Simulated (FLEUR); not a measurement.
# CoPd: equation of state with LDA

The system is CoPd.

```
Pd Co
1.0
     1.34593    0.77707    4.29392
    -1.34593    0.77707    4.29392
     0.00000   -1.55415    4.29392
Pd Co
1 1
Direct
  0.50000 0.50000 0.50000
  0.00000 0.00000 0.00000
```

The cell comes from a database or a generator and needn't be the stable form of this composition.

| Property | Result |
| --- | --- |
| Program | FLEUR MaX-R8.1 (later development tree) |
| Task | equation of state |
| Functional | LDA |
| Potentials or basis | all-electron |
| Basis | FLAPW |
| Kmax | 4.73 1/bohr |
| k mesh | 11 × 11 × 11 |
| Occupations | fermi-dirac, width 0.05 eV |
| Spin | collinear spin, program default start |
| Gmax | 14.7 1/bohr |
| Muffin-tin radii | Pd 2.28, Co 2.07 bohr |
| lmax | Pd 9, Co 9 |
| lnonsphr | Pd 9, Co 9 |
| Local orbitals a species | Pd 5, Co 5 |

The equilibrium volume is 12.36 Å³/atom (rough: see the caveat) and the bulk modulus at fixed shape and positions is 236 GPa (rough).

Energy against volume, from the lowest point:
| volume (Å³/atom) | energy (meV/atom) |
| --- | --- |
| 12.665 | 0.00 |
| 12.934 | 12.59 |
| 13.473 | 56.69 |
| 14.012 | 121.03 |
| 14.281 | 159.27 |

Caveat: the minimum lies near or beyond the end of the volumes run; the cell was scaled at fixed shape and fractional positions, which overstates the stiffness of a crystal with free parameters, most of all of layers and chains.
